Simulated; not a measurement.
# WO3 (P4/nmm): a series of runs

One crystal, WO3, is run at these levels: PBEsol, RPBE, revPBE, BLYP, r2SCAN; tasks: band structure.

Everything below comes from runs of the program. Logs are shortened: lines on timing, memory, paths and dates and some standing lists are left out, and cuts for length are marked.

### 1 The crystal as given

The structure is tetragonal, space group P4/nmm (No. 129). The conventional cell has a = 5.303 Å, b = 5.303 Å, c = 3.935 Å, α = 90.00°, β = 90.00°, γ = 90.00°. W (site symmetry 4mm) has 5 O at 1.73 to 1.89 Å as nearest neighbours. O (site symmetry 4mm) has 1 W at 1.73 Å as nearest neighbours. O (site symmetry 2/m) has 2 W at 1.89 Å as nearest neighbours.

### 2 Band structure, PBEsol

File input.yaml:

```yaml
crystal:
  lattice:
    - [5.3031, 0.0, 0.0]
    - [0.0, 5.3031, 0.0]
    - [0.0, 0.0, 3.9348]
  atoms:
    - { symbol: W, position: [0.0, 0.5, 0.0664] }
    - { symbol: W, position: [0.5, 0.0, 0.9336] }
    - { symbol: O, position: [0.0, 0.5, 0.506] }
    - { symbol: O, position: [0.5, 0.0, 0.494] }
    - { symbol: O, position: [0.25, 0.25, 0.0] }
    - { symbol: O, position: [0.75, 0.25, 0.0] }
    - { symbol: O, position: [0.75, 0.75, 0.0] }
    - { symbol: O, position: [0.25, 0.75, 0.0] }
hamiltonian:
  xc: pbesol
  pseudopotentials: { kind: paw }
kpoints:
  mp_grid: { grid: [4, 4, 5] }
  band_path:
    path:
      - [[0.0, 0.0, 0.0], [0.0, 0.5, 0.0], [0.5, 0.5, 0.0], [0.0, 0.0, 0.0], [0.0, 0.0, 0.5], [0.0, 0.5, 0.5], [0.5, 0.5, 0.5], [0.0, 0.0, 0.5]]
      - [[0.0, 0.5, 0.0], [0.0, 0.5, 0.5]]
      - [[0.5, 0.5, 0.0], [0.5, 0.5, 0.5]]
    npoints: 10
scf:
  occupations: { method: fermi_dirac, width: 0.05 }
  n_extra_bands: 20
output:
  forces: true
  stress: true
  eigenvalues: true
  fatbands: true
```

Potentials or basis: built-in PAW.

Run with:

```sh
$ dft run input.yaml --threads 4 --pin off --max-ram 11264MiB --backend cpu --events-out ev --progress --plain --runs-dir out
```

The log of the run:

```text
Warning: RAYON_NUM_THREADS=4 ignored (pool sized by the plan → 4); use --threads N
scf.n_extra_bands = 20 over 32 filled bands (N_el = 64.0): the run solves 52 bands
Engine: dft, x86_64-unknown-linux-gnu
Pseudopotentials: kind: paw
Pseudopotential: W, paw, valence charge 14, recommended cutoff 420 eV (normal), W.paw
Pseudopotential: O, paw, valence charge 6, recommended cutoff 420 eV (normal), O.paw
Functional definition: PBEsol
  exchange = pbesol_x
  correlation = pbesol_c
Crystal: 8 atoms, lattice volume = 110.658 Å³
Basis set: ecut = 420 eV, 2141 PW (Γ), exchange–correlation on 72×72×54 points (8 copies of the dense FFT grid, shifted against one another)
Bands: 52, of which v1, the nominal top of the filled ones, is band 32 counted from 1 (31 counted from 0)
Symmetry: 16 space group operations
Space group: P4/nmm (ITA 129), of the structure as read, at distance tolerance 4.8e-5 Å
k-points: 18 of 80
Non-local potential: W, projectors of the file, l = 0: 3, l = 1: 2, l = 2: 2, l = 3: 1
Non-local potential: O, projectors of the file, l = 0: 2, l = 1: 2, l = 2: 1
PAW form: soft (Blöchl's): semilocal exchange-correlation on the pseudo side does not see the compensation charge
PAW frozen core: W, regenerated for the run's functional, and the local potential with it (the file was generated under x = pbe(κ = 0.804, μ = 0.2195149727645171), c = pbe(β = 0.06672455060314922))
PAW frozen core: O, regenerated for the run's functional, and the local potential with it (the file was generated under x = pbe(κ = 0.804, μ = 0.2195149727645171), c = pbe(β = 0.06672455060314922))
PAW one-centre angular grid: W, 590 points (default); XC on 64 Gauss nodes
PAW one-centre angular grid: O, 110 points (default); XC on 64 Gauss nodes
Initial density: superposition of atomic densities (neutral atoms: chi_scale 0, normalization atom), corrected by the library's trained network
Initial wavefunctions: pseudopotential atomic-orbital guess
Functional: x = pbesol(κ = 0.804, μ = 0.12345679012345678), c = pbesol(β = 0.046)
SCF iter   1: F=—  HF=-23880.458873 eV  |F-HF|=—  |Δ(HF+E_count)|=         —  Δρ=1.68e-2  dr2=2.73e-1  ethr=1.77e-3  ⟨swp⟩=6.0  Hψ=4093  notcnv=0  defer=46
preconditioner: auto → Resta (q_TF=auto, 2.490 Å⁻¹)  ε∞=3.3  [insulator: Δε(μ)=0.318 eV  Ē_g=16.176 eV  σ=0.050 eV  W_gap=0.92  n_scr=30 (ndim 8)  ℏωp=24.5 eV  f_vac=0.199  D(μ)=0.18/eV (n_scr^D=0)  ε∞_Penn≈3.3]
SCF iter   2: F=—  HF=-23880.412060 eV  |F-HF|=—  |Δ(HF+E_count)|=   4.68e-2  Δρ=7.11e-3  dr2=5.40e-2  ethr=4.27e-4  ⟨swp⟩=2.4  Hψ=1517  notcnv=0  defer=229
SCF iter   3: F=—  HF=-23880.400898 eV  |F-HF|=—  |Δ(HF+E_count)|=   1.12e-2  Δρ=1.56e-3  dr2=1.56e-3  ethr=8.43e-5  ⟨swp⟩=2.0  Hψ=1162  notcnv=0  defer=229
SCF iter   4: F=—  HF=-23880.401133 eV  |F-HF|=—  |Δ(HF+E_count)|=   2.35e-4  Δρ=7.90e-4  dr2=6.26e-4  ethr=2.44e-6  ⟨swp⟩=2.1  Hψ=1262  notcnv=0  defer=229
SCF iter   5: F=—  HF=-23880.401021 eV  |F-HF|=—  |Δ(HF+E_count)|=   1.12e-4  Δρ=1.80e-4  dr2=2.50e-5  ethr=9.79e-7  ⟨swp⟩=2.0  Hψ=1020  notcnv=0  defer=229
SCF iter   6: F=—  HF=-23880.400464 eV  |F-HF|=—  |Δ(HF+E_count)|=   5.57e-4  Δρ=6.13e-5  dr2=5.29e-6  ethr=3.91e-8  ⟨swp⟩=2.0  Hψ=1178  notcnv=0  defer=229
SCF iter   7: F=—  HF=-23880.400463 eV  |F-HF|=—  |Δ(HF+E_count)|=   1.04e-6  Δρ=1.73e-5  dr2=3.99e-7  ethr=8.26e-9  ⟨swp⟩=2.4  Hψ=932  notcnv=0  defer=229
SCF iter   8: F=-23880.400463 eV  HF=-23880.400463 eV  |F-HF|=1.40e-8  |Δ(HF+E_count)|=   1.72e-7  Δρ=2.23e-6  dr2=8.64e-9  ethr=1.56e-10  ⟨swp⟩=11.0  Hψ=4728  notcnv=0
SCF 1 converged in 8 iterations: F = -23880.400463 eV  dr2 = 8.64e-9
NSCF: frozen V_eff on 93 k-points
SCF converged after 8 iterations
Free energy (F): -23880.400463 eV
Harris-Foulkes:  -23880.400463 eV  (|F-HF|=1.40e-8)
Internal energy: -23880.400192 eV  (E = F + TS)
E sigma→0 (E₀):  -23880.400328 eV
Entropy (-TS):   -0.000271 eV (-0.034 meV/atom)
Fermi energy:    6.372201 eV
--- Per-component energies (eV) ---
  E_band       = -706.743134
  E_kinetic    = 1939.754942
  E_local      = -5466.658048  (includes V_loc(G=0)·N_el)
  E_nonlocal   = 290.935332
  E_hartree    = 2011.928592
  E_xc         = -960.630260
  E_vxc        = -1028.574411  (∫ρ·V_xc dr)
  E_paw        = -17784.686663  (= ΣΔE_a)
  E_vpaw       = -466.072837  (= ΣTr[D̂ρ^β])
  E_aug_tail   = 0.014750  (compensation charges beyond the density's cutoff)
  E_ewald      = -3911.714148
  E_core_change = 0.655312  (= ΣΔE_core)
  E_smearing   = -0.000271  (= −TS)
  E_closure    = -0.000000  (closes the sum)
  Σ components = -23880.400463   (vs F -23880.400463, Δ=0.00e0)
--- Forces (eV/Å), atoms counted from 1 ---
  atom   1  W      0.00000000     0.00000000    -0.71056415
  atom   2  W      0.00000000     0.00000000     0.71056415
  atom   3  O      0.00000000     0.00000000     0.88361645
  atom   4  O      0.00000000     0.00000000    -0.88361645
  atom   5  O      0.00000000    -0.00000000     0.00000000
  atom   6  O      0.00000000     0.00000000    -0.00000000
  atom   7  O      0.00000000    -0.00000000     0.00000000
  atom   8  O      0.00000000     0.00000000     0.00000000
  max |Σ_I F_I| component: 5.13e-29 eV/Å
--- Stress (GPa, compression-positive) ---
        1.292432       0.000000       0.000000
        0.000000       1.292432       0.000000
        0.000000       0.000000       5.058284
  P = ⅓ Tr σ = 2.5477 GPa (25.477 kbar)
--- Band table (eV; the first three rows and the last of 18) ---
  k-point 0: bands = ["-68.5446", "-68.5442", "-32.9669", "-32.9623", "-32.8770", "-32.8770", "-32.8027", "-32.8027", "-12.4015", "-11.6690", "-11.5528", "-11.4573", "-10.3194", "-10.3194", "-1.1434", "-0.8441", "0.3643", "1.9285", "1.9285", "2.7871", "3.0812", "3.0812", "3.1697", "3.1697", "3.4688", "4.4263", "4.4263", "4.5019", "4.8396", "4.9305", "4.9305", "6.0801", "6.6523", "7.6699", "7.6699", "11.0387", "11.1029", "11.1029", "11.5471", "11.6818", "12.4648", "12.8771", "16.5942", "18.2112", "18.2112", "18.5327", "19.8449", "20.0072", "20.0701", "20.1741", "20.6244", "22.8198"]
  k-point 1: bands = ["-68.5446", "-68.5441", "-32.9835", "-32.9786", "-32.8761", "-32.8761", "-32.8019", "-32.8019", "-12.2770", "-11.5472", "-11.3311", "-11.2380", "-10.3130", "-10.3130", "-1.1425", "-0.8450", "0.3927", "1.2021", "1.2021", "1.4626", "1.9648", "2.8890", "2.8890", "3.3242", "3.3242", "4.1070", "4.7582", "4.8373", "4.8373", "4.9438", "4.9438", "6.0831", "6.6577", "8.5342", "8.5342", "11.2630", "11.2630", "11.5445", "11.6813", "12.3969", "13.3324", "14.6620", "15.9680", "18.5068", "18.5381", "18.5381", "18.6619", "20.3667", "20.5622", "20.6051", "21.0243", "22.6062"]
  k-point 2: bands = ["-68.5445", "-68.5440", "-33.0101", "-33.0048", "-32.8745", "-32.8745", "-32.8006", "-32.8006", "-12.1472", "-11.5381", "-10.7461", "-10.6837", "-10.3024", "-10.3024", "-1.1417", "-0.8760", "-0.3273", "-0.0982", "0.4391", "0.5254", "0.5254", "2.4770", "2.4770", "3.2932", "3.2932", "3.7969", "4.6312", "4.9224", "4.9224", "5.6117", "5.6117", "6.0868", "6.6656", "9.7882", "9.7882", "11.5398", "11.6793", "11.6827", "11.6827", "13.7295", "14.9678", "15.2214", "16.9132", "17.6084", "18.4897", "19.3651", "19.3651", "20.9270", "20.9347", "21.2908", "21.2908", "21.4281"]
  k-point 17: bands = ["-68.5443", "-68.5443", "-33.0074", "-33.0074", "-32.8791", "-32.8791", "-32.7965", "-32.7965", "-11.8191", "-11.8191", "-10.7109", "-10.7109", "-10.3451", "-10.3451", "-1.0225", "-1.0225", "-0.2235", "-0.2235", "0.4636", "0.4636", "2.4405", "2.4405", "2.5248", "2.5248", "3.7012", "3.7012", "4.0290", "4.0290", "4.2540", "4.2540", "5.5864", "5.5864", "9.8253", "9.8253", "10.1788", "10.1788", "11.6673", "11.6673", "12.9349", "12.9349", "16.2943", "16.2943", "17.1597", "17.1597", "18.2847", "18.2847", "18.6338", "18.6338", "20.9881", "20.9881", "21.3122", "21.3122"]
```

It took 6.2 s on 4 threads of AMD EPYC 7R43 (Zen 3), shared host; peak memory 0.6 GiB.

What came out:

```
Free energy             : -23880.4005 eV
Pressure                : 2.5 GPa
Largest force           : 0.884 eV/Å
Band gap on the k mesh  : 0.57 eV, indirect (least direct gap 0.57 eV)
Band gap along the path : 0.56 eV, indirect (least direct gap 0.57 eV)
```

Forces on the atoms (eV/Å):
```
W    0.000  0.000 -0.711
W    0.000  0.000  0.711
O    0.000  0.000  0.884
O    0.000  0.000 -0.884
O    0.000  0.000  0.000
O    0.000  0.000  0.000
O    0.000  0.000  0.000
O    0.000  0.000  0.000
```

Stress tensor (GPa, compression positive):
```
1.29 0.00 0.00
0.00 1.29 0.00
0.00 0.00 5.06
```

Levels at the corners of the path, in eV from the valence-band top:
| point | band 29 | band 30 | band 31 | band 32 | band 33 | band 34 | band 35 | band 36 |
| --- | --- | --- | --- | --- | --- | --- | --- | --- |
| Γ | -1.25 | -1.16 | -1.16 | -0.01 | 0.56 | 1.58 | 1.58 | 4.95 |
| X | -2.01 | -2.01 | -0.82 | -0.82 | 3.16 | 3.16 | 3.50 | 3.50 |
| M | -1.65 | -1.65 | -1.48 | -1.48 | 1.73 | 1.73 | 4.10 | 4.10 |
| Γ | -1.25 | -1.16 | -1.16 | -0.01 | 0.56 | 1.58 | 1.58 | 4.95 |
| Z | -1.16 | -0.36 | -0.36 | 0.00 | 0.58 | 3.91 | 3.91 | 5.45 |
| R | -0.89 | -0.89 | -0.67 | -0.67 | 3.43 | 3.43 | 4.57 | 4.57 |
| A | -1.86 | -1.86 | -0.39 | -0.39 | 3.94 | 3.94 | 4.09 | 4.09 |
| Z | -1.16 | -0.36 | -0.36 | 0.00 | 0.58 | 3.91 | 3.91 | 5.45 |
| X | -2.01 | -2.01 | -0.82 | -0.82 | 3.16 | 3.16 | 3.50 | 3.50 |
| R | -0.89 | -0.89 | -0.67 | -0.67 | 3.43 | 3.43 | 4.57 | 4.57 |
| M | -1.65 | -1.65 | -1.48 | -1.48 | 1.73 | 1.73 | 4.10 | 4.10 |
| A | -1.86 | -1.86 | -0.39 | -0.39 | 3.94 | 3.94 | 4.09 | 4.09 |

Caveat: the pressure holds a Pulay correction of +0.7 GPa for the finite cutoff; spin-orbit coupling is left out, which moves the levels of the heavy elements; the cell was measured hot, at 1200 K; the PAW data sets come from PBE, with cores solved anew for the run's functional, which leaves a small shift of forces and pressure.

### 3 Band structure, RPBE

Edit input.yaml of step 2 so:

```diff
@@ -15,3 +15,3 @@
 hamiltonian:
-  xc: pbesol
+  xc: rpbe
   pseudopotentials: { kind: paw }
@@ -32,2 +32,6 @@
   eigenvalues: true
-  fatbands: true
+  fatbands: false
+  write_density: true
+  write_potential: true
+  elf: true
+  volumetric_format: npy
```

Potentials or basis: built-in PAW.

Run with:

```sh
$ dft run input.yaml --threads 4 --pin off --max-ram 11264MiB --backend cpu --events-out ev --progress --plain --runs-dir out
```

The log of the run:

```text
Warning: RAYON_NUM_THREADS=4 ignored (pool sized by the plan → 4); use --threads N
scf.n_extra_bands = 20 over 32 filled bands (N_el = 64.0): the run solves 52 bands
[... 4 set-up lines as earlier in the session ...]
Functional definition: RPBE
  parameter kappa = 0.804
[... 59 lines left out ...]
  atom   5  O      0.00000000    -0.00000000     0.00000000
  atom   6  O      0.00000000     0.00000000     0.00000000
  atom   7  O      0.00000000    -0.00000000     0.00000000
  atom   8  O      0.00000000     0.00000000     0.00000000
  max |Σ_I F_I| component: 4.89e-29 eV/Å
--- Stress (GPa, compression-positive) ---
        9.869670       0.000000       0.000000
        0.000000       9.869670       0.000000
        0.000000       0.000000      13.547255
  P = ⅓ Tr σ = 11.0955 GPa (110.955 kbar)
--- Band table (eV; the first three rows and the last of 18) ---
  k-point 0: bands = ["-68.3809", "-68.3804", "-32.7829", "-32.7785", "-32.6902", "-32.6902", "-32.6149", "-32.6149", "-12.2861", "-11.5938", "-11.4777", "-11.3902", "-10.2639", "-10.2639", "-0.8483", "-0.5176", "0.7302", "2.2482", "2.2482", "3.0925", "3.3797", "3.3797", "3.4718", "3.4718", "3.7273", "4.6975", "4.6975", "4.7605", "5.1083", "5.2020", "5.2020", "6.3327", "7.0240", "8.0291", "8.0291", "11.3623", "11.3966", "11.3966", "11.8472", "11.9337", "13.0777", "13.1975", "17.2233", "18.8178", "18.8388", "18.8388", "20.4599", "20.7169", "20.7442", "20.8225", "21.1567", "23.4332"]
  k-point 1: bands = ["-68.3809", "-68.3804", "-32.7996", "-32.7949", "-32.6893", "-32.6893", "-32.6142", "-32.6142", "-12.1656", "-11.4725", "-11.2641", "-11.1750", "-10.2581", "-10.2581", "-0.8474", "-0.5198", "0.7570", "1.5362", "1.5362", "1.7650", "2.2521", "3.1915", "3.1915", "3.6185", "3.6185", "4.3896", "5.0325", "5.1051", "5.1051", "5.2164", "5.2164", "6.3355", "7.0294", "8.8675", "8.8675", "11.5610", "11.5610", "11.8448", "11.9333", "12.7700", "13.8804", "14.9777", "16.6006", "18.7986", "19.1598", "19.1598", "19.2916", "20.9899", "21.2427", "21.3341", "21.5321", "23.2106"]
  k-point 2: bands = ["-68.3808", "-68.3803", "-32.8263", "-32.8212", "-32.6878", "-32.6878", "-32.6129", "-32.6129", "-12.0427", "-11.4641", "-10.6941", "-10.6360", "-10.2485", "-10.2485", "-0.8465", "-0.5622", "-0.0025", "0.2222", "0.8007", "0.8703", "0.8703", "2.7875", "2.7875", "3.5883", "3.5883", "4.1026", "4.9140", "5.1938", "5.1938", "5.8614", "5.8614", "6.3391", "7.0373", "10.0893", "10.0893", "11.8404", "11.9316", "11.9768", "11.9768", "14.1224", "15.5160", "15.8600", "17.3994", "18.0515", "18.7838", "19.9640", "19.9640", "21.4252", "21.6448", "21.9457", "21.9457", "22.0384"]
  k-point 17: bands = ["-68.3805", "-68.3805", "-32.8237", "-32.8237", "-32.6922", "-32.6922", "-32.6089", "-32.6089", "-11.7314", "-11.7314", "-10.6614", "-10.6614", "-10.2875", "-10.2875", "-0.7155", "-0.7155", "0.0946", "0.0946", "0.8143", "0.8143", "2.7693", "2.7693", "2.8322", "2.8322", "3.9858", "3.9858", "4.3384", "4.3384", "4.5454", "4.5454", "5.8363", "5.8363", "10.1267", "10.1267", "10.4778", "10.4778", "11.9623", "11.9623", "13.2219", "13.2219", "16.9170", "16.9170", "17.5441", "17.5441", "18.8170", "18.8170", "19.2751", "19.2751", "21.6079", "21.6079", "21.8485", "21.8485"]
```

rho_z.tsv:

```text
# z_ang	rho[e/angstrom^3]
# format = dft-planar-average/11
# lattice	5.303100000	0.000000000	0.000000000
# lattice	0.000000000	5.303100000	0.000000000
# lattice	0.000000000	0.000000000	3.934800000
# sites	8
# site	74	0.000000000	2.651550000	0.261270720
# site	74	2.651550000	0.000000000	3.673529280
# site	8	0.000000000	2.651550000	1.991008800
# site	8	2.651550000	0.000000000	1.943791200
# site	8	1.325775000	1.325775000	0.000000000
# site	8	3.977325000	1.325775000	0.000000000
# site	8	3.977325000	3.977325000	0.000000000
# site	8	1.325775000	3.977325000	0.000000000
0.000000	1.604055e0
0.145733	1.506063e0
0.291467	1.249137e0
0.437200	9.298689e-1
0.582933	6.441169e-1
0.728667	4.271417e-1
[... 19 lines left out ...]
3.643333	1.249137e0
3.789067	1.506063e0
```

It took 4.5 s on 4 threads of AMD EPYC 7R43 (Zen 3), shared host; peak memory 0.63 GiB.

Results:

* Free energy: -24212.8183 eV
* Pressure: 11.1 GPa
* Largest force: 1.057 eV/Å
* Band gap on the k mesh: 0.68 eV, indirect (least direct gap 0.69 eV)
* Band gap along the path: 0.68 eV, indirect (least direct gap 0.69 eV)

Forces in eV/Å, atoms in the order of the input:
```
W    0.000  0.000 -0.685
W    0.000  0.000  0.685
O    0.000  0.000  1.057
O    0.000  0.000 -1.057
O    0.000  0.000  0.000
O    0.000  0.000  0.000
O    0.000  0.000  0.000
O    0.000  0.000  0.000
```

Levels at the corners of the path, in eV from the valence-band top:
```
point  band 30  band 31  band 32  band 33  band 34  band 35
    Γ    -1.14    -1.14    -0.01     0.68     1.69     1.69
    X    -1.98    -0.80    -0.80     3.24     3.24     3.56
    M    -1.63    -1.47    -1.47     1.83     1.83     4.14
    Γ    -1.14    -1.14    -0.01     0.68     1.69     1.69
    Z    -0.37    -0.37     0.00     0.70     3.95     3.95
    R    -0.87    -0.66    -0.66     3.51     3.51     4.63
    A    -1.82    -0.40    -0.40     3.98     3.98     4.14
    Z    -0.37    -0.37     0.00     0.70     3.95     3.95
    X    -1.98    -0.80    -0.80     3.24     3.24     3.56
    R    -0.87    -0.66    -0.66     3.51     3.51     4.63
    M    -1.63    -1.47    -1.47     1.83     1.83     4.14
    A    -1.82    -0.40    -0.40     3.98     3.98     4.14
```

Caveat: the pressure holds a Pulay correction of +0.6 GPa for the finite cutoff; spin-orbit coupling is left out, which moves the levels of the heavy elements; the cell was measured hot, at 1200 K; the PAW data sets come from PBE, with cores solved anew for the run's functional, which leaves a small shift of forces and pressure; forces of over 1 eV/Å show positions far from the minimum, so gaps and moduli don't describe the material at rest.

### 4 Band structure, revPBE

Edit input.yaml of step 3 so:

```diff
@@ -15,3 +15,3 @@
 hamiltonian:
-  xc: rpbe
+  xc: revpbe
   pseudopotentials: { kind: paw }
@@ -33,5 +33 @@
   fatbands: false
-  write_density: true
-  write_potential: true
-  elf: true
-  volumetric_format: npy
```

Run with:

```sh
$ dft run input.yaml --threads 4 --pin off --max-ram 11264MiB --backend cpu --events-out ev --progress --plain --runs-dir out
```

Wall time 4.2 s (4 threads of AMD EPYC 7R43 (Zen 3), shared host); peak memory 0.61 GiB.

It converged, with:

* Free energy: -24202.5106 eV
* Pressure: 10.2 GPa
* Largest force: 1.048 eV/Å
* Band gap on the k mesh: 0.67 eV, indirect (least direct gap 0.68 eV)
* Band gap along the path: 0.67 eV, indirect (least direct gap 0.68 eV)

Forces on the atoms (eV/Å):
```
W    0.000  0.000 -0.700
W    0.000  0.000  0.700
O    0.000  0.000  1.048
O    0.000  0.000 -1.048
O    0.000  0.000  0.000
O    0.000  0.000  0.000
O    0.000  0.000  0.000
O    0.000  0.000  0.000
```

Stress tensor (GPa, compression positive):
```
 9.01  0.00  0.00
 0.00  9.01  0.00
 0.00  0.00 12.68
```

Levels at the corners of the path, in eV from the valence-band top:
```csv
point,band 29,band 30,band 31,band 32,band 33,band 34,band 35,band 36
Γ,-1.23,-1.14,-1.14,-0.01,0.67,1.68,1.68,5.02
X,-1.98,-1.98,-0.80,-0.80,3.23,3.23,3.55,3.55
M,-1.63,-1.63,-1.47,-1.47,1.82,1.82,4.14,4.14
Γ,-1.23,-1.14,-1.14,-0.01,0.67,1.68,1.68,5.02
Z,-1.15,-0.37,-0.37,0.00,0.69,3.95,3.95,5.49
R,-0.88,-0.88,-0.66,-0.66,3.50,3.50,4.62,4.62
A,-1.83,-1.83,-0.40,-0.40,3.98,3.98,4.13,4.13
Z,-1.15,-0.37,-0.37,0.00,0.69,3.95,3.95,5.49
X,-1.98,-1.98,-0.80,-0.80,3.23,3.23,3.55,3.55
R,-0.88,-0.88,-0.66,-0.66,3.50,3.50,4.62,4.62
M,-1.63,-1.63,-1.47,-1.47,1.82,1.82,4.14,4.14
A,-1.83,-1.83,-0.40,-0.40,3.98,3.98,4.13,4.13
```

Caveat: the pressure holds a Pulay correction of +0.6 GPa for the finite cutoff; spin-orbit coupling is left out, which moves the levels of the heavy elements; the cell was measured hot, at 1200 K; the PAW data sets come from PBE, with cores solved anew for the run's functional, which leaves a small shift of forces and pressure; forces of over 1 eV/Å show positions far from the minimum, so gaps and moduli don't describe the material at rest.

(Part 1 of 2 ends here.)
